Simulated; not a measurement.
CrPdO2 (R-3m), DFT, LDA, PAW with the program's default frozen-core files, scalar-relativistic.

Command: `dft run input.yaml --threads 2 --pin off --max-ram 6144MiB --backend cpu --events-out ev --progress --plain --runs-dir out`

```yaml
crystal:
  lattice:
    - [1.4720562901, 0.8498920953, 6.0193976397]
    - [-1.4720562901, 0.8498920953, 6.0193976397]
    - [0.0, -1.6997841907, 6.0193976397]
  atoms:
    - { symbol: Cr, position: [0.5, 0.5, 0.5], spin: 2.3, spin_axis: [0.0, 0.0, 1.0] }
    - { symbol: Pd, position: [0.0, 0.0, 0.0] }
    - { symbol: O, position: [0.88867409, 0.88867409, 0.88867409] }
    - { symbol: O, position: [0.11132591, 0.11132591, 0.11132591] }
magnetization:
  noncollinear: true
  spin_spiral: { q: [0.4, 0.0, 0.4] }
kpoints:
  mp_grid: { grid: [10, 10, 10] }
scf:
  occupations: { method: fermi_dirac, width: 0.05 }
  max_iter: 75
  lower_state_search: "off"
hamiltonian:
  xc: lda
  pseudopotentials: { kind: paw }
output:
  eigenvalues: false
```

Question: How does this run end?

Answer: The input was rejected before any iteration. Moments along the rotation axis don't turn, so there is no spiral.
```
Error: inconsistent input (magnetization.spin_spiral, crystal.atoms[].spin_axis): no atom starts with a moment across z, which is what a spiral turns (a moment without a spin_axis starts along z); type a spin_axis across z, or at a slant to it for a cone
```

Timing: the run behind this (4 atoms in its input) lasted 0.07 s of wall time on 2 threads of Arm Neoverse V1, with a peak memory of 0.05 GiB. The host was shared with other jobs. The program was a development build.
